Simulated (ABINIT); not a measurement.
The system is K.

```
CELL_PARAMETERS angstrom
4.31044 0.00000 0.00000
0.00000 4.31044 0.00000
0.00000 0.00000 4.31044
ATOMIC_POSITIONS crystal
K 0.00000 0.00000 0.00000
```

This isn't the form of K at room conditions, which is bcc.

```yaml
Program: ABINIT 10.8.3 (patched build)
Task: single point
Functional: PBE
Potentials_or_basis: JTH PAW PBE v2.0
Cutoff: 435 eV
k_mesh: 6 × 6 × 6
Occupations: fermi-dirac, width 0.05 eV
Spin: no spin polarisation
```

On this cell: pressure -0.1 GPa; band gap on the k mesh none (metal or under the smearing width).

The same run follows on a disturbed copy (cell strained at random at fixed volume):

```xyz
1
Lattice="4.2842 0.0663 -0.0631 0.0663 4.3105 -0.0386 -0.0631 -0.0386 4.3390" Properties=species:S:1:pos:R:3 pbc="T T T"
K    -0.0209    0.0001    0.0119
```

Question: What changes?

Answer: The energy (extrapolated to zero smearing) moves by -1.8 meV/atom; pressure -0.1 GPa; band gap on the k mesh none (metal or under the smearing width).

Stress tensor (GPa, compression positive):
```
-0.01  0.08 -0.08
 0.08 -0.07 -0.04
-0.08 -0.04 -0.12
```

The energy falls, though the first cell shows no forces: that form is unstable against this distortion, unless noise or another electronic state is at work.

Time and hardware: of two timed runs behind this (PBE single point), the shorter took 10 s of wall time and the longer 42 s, on one thread of Arm Neoverse V1. Launch command: `abinit run.abi > log 2>&1`. The hosts were shared with other jobs, which can slow a run.
